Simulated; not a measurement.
**LaN: the effect of functional**

The system is LaN.

```
La N
1.0
     4.51716    0.00000    0.00000
     0.00000    4.51716    0.00000
     0.00000    0.00000    3.80554
La N
2 2
Cartesian
  0.0000 2.2586 2.8104
  2.2586 0.0000 0.9951
  0.0000 0.0000 0.0000
  2.2586 2.2586 0.0000
```

The cell comes from a database or a generator and needn't be the stable form of this composition.

The cell isn't the ideal one: volume scaled by 1.04.

Alike in all runs:

```yaml
Program: an electronic-structure code
Task: single point
Potentials_or_basis: all-electron LAPW, scalar-relativistic
Basis_error_allowed: 0.002 eV/atom
k_mesh: 6 × 6 × 7
Occupations: fermi-dirac, width 0.05 eV
Spin: no spin polarisation
```

```tsv
functional	cutoff	gap on the mesh (eV)	pressure (GPa)	largest force (eV/Å)
LDA	225 eV (chosen from the basis error)	?	?	?
PBEsol	224 eV (chosen from the basis error)	1.52	-7.8	0.57
r2SCAN	225 eV (chosen from the basis error)	2.00	-4.9	0.42
```

Q: What does the run with functional LDA give?

A: gap on the mesh 1.49 eV; pressure -10.1 GPa; largest force 0.66 eV/Å.

Caveats: spin-orbit coupling is left out, which moves the levels of the heavy elements; an odd mesh through Γ misses points on the zone boundary, where band edges often lie.

Wall time of the runs with 4 atoms in the input: PBEsol single point, 9 s on 4 threads of AMD EPYC 7R43 (Zen 3); LDA single point, 19 s on 4 threads of Intel Xeon at 2.5 GHz (Skylake/Cascade Lake); r2SCAN single point, 22 s on 4 threads of Intel Xeon at 2.5 GHz (Skylake/Cascade Lake). Each time covers all that its run computed. The hosts were shared, so the times are rough. The program was a development build.
